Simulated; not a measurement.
**Relaxation of CdAg**

Computed with DFT PBE, scalar-relativistic, plane waves, PAW. Settings: 420 eV cutoff, 12×12×12 k-mesh, Gaussian smearing of 0.10 eV, no spin polarisation.

What was changed: relaxed at 4 GPa.

Command:

```bash
dft run input.yaml --threads 1 --pin off --max-ram 1331MiB --backend cpu --events-out ev --progress --plain --runs-dir out
```

Input:

```yaml
crystal:
  lattice:
    - [3.3325387017, 0.0, 0.0]
    - [0.0, 3.3325387017, 0.0]
    - [0.0, 0.0, 3.3325387017]
  atoms:
    - { symbol: Cd, position: [0.5, 0.5, 0.5] }
    - { symbol: Ag, position: [0.0, 0.0, 0.0] }
basis:
  ecutwfc: 420
kpoints:
  mp_grid: { grid: [12, 12, 12] }
hamiltonian:
  xc: pbe
scf:
  occupations: { method: gaussian, width: 0.1 }
output:
  forces: true
  stress: true
  eigenvalues: true
relax:
  adjacent_minimum: "off"
  f_tol: 0.008
  max_steps: 50
  cell: { stress_tol: 0.08, p_target: 4.0 }
```

F is the free energy. Steps run on the plane waves of an earlier cell, but the last one, and at times one on the way, on a freshly chosen basis, so a repeated geometry can differ a little in energy. The relaxation lowers the enthalpy F + PV at the target pressure, so F itself can rise.

Steps:

```tsv
step	F − F(1) (eV)	largest force component (eV/Å)	V (Å³/atom)	P (GPa)
1	0.0000	0.000	18.505	4.20
2	-0.0039	0.000	18.586	3.78
3	-0.0019	0.000	18.544	4.00
4	-0.0020	0.000	18.544	4.00
```

Relaxed structure:

```
CELL_PARAMETERS angstrom
3.33485 0.00000 0.00000
0.00000 3.33485 0.00000
0.00000 0.00000 3.33485
ATOMIC_POSITIONS crystal
Cd 0.50000 0.50000 0.50000
Ag 0.00000 0.00000 0.00000
```

The structure is cubic, space group Pm-3m (No. 221). The conventional cell has a = 3.335 Å, b = 3.335 Å, c = 3.335 Å, α = 90.00°, β = 90.00°, γ = 90.00°. Cd (site symmetry m-3m) is surrounded by 8 Ag at 2.89 Å. Ag (site symmetry m-3m) has 8 Cd at 2.89 Å as nearest neighbours.

The run converged. The run took roughly 24 core-seconds.